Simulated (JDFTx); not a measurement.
Input of a JDFTx 1.7.0 (patched build) run:

TiS.in

```
lattice \
    6.1740579794    -3.0870289898     0.0000000000 \
    0.0000000000     5.3468910546     0.0000000000 \
    0.0000000000     0.0000000000     6.0793663138
coords-type Lattice
ion Ti     0.6646890000     0.3222850000    -0.0002640000 1
ion S     -0.0030870000    -0.0075120000     0.4919900000 1

ion-species pseudo/Ti.upf
ion-species pseudo/S.upf
elec-cutoff 42
elec-ex-corr gga-PBE
kpoint-folding 9 9 8
elec-smearing Fermi 0.0018374661
elec-n-bands 15
electronic-SCF nIterations 100 energyDiffThreshold 1e-08
electronic-minimize nIterations 30 energyDiffThreshold 1e-7
converge-empty-states yes
forces-output-coords Cartesian

dump-name run.$VAR
dump End Ecomponents EigStats BandEigs Kpoints Forces Stress
```

Potentials or basis: PseudoDojo-SR-PBE-0.5-standard.

Command:

```console
$ jdftx -c 1 -i TiS.in -o TiS.out
```

(1) Predict the Loewdin charges.

(2) What does it give for the band gap on the k mesh?

(3) What does it give for the largest force?

Answers

(1) Ti +0.43; S -0.25 e.

(2) none (metal or under the smearing width).

(3) 0.222 eV/Å.

Caveat: forces may be off by hundredths of an eV/Å.

Time and hardware: the PBE single point behind this (2 atoms in its input) needed 9.6 min (wall time) on one thread of Arm Neoverse V1. The host was shared with other jobs.
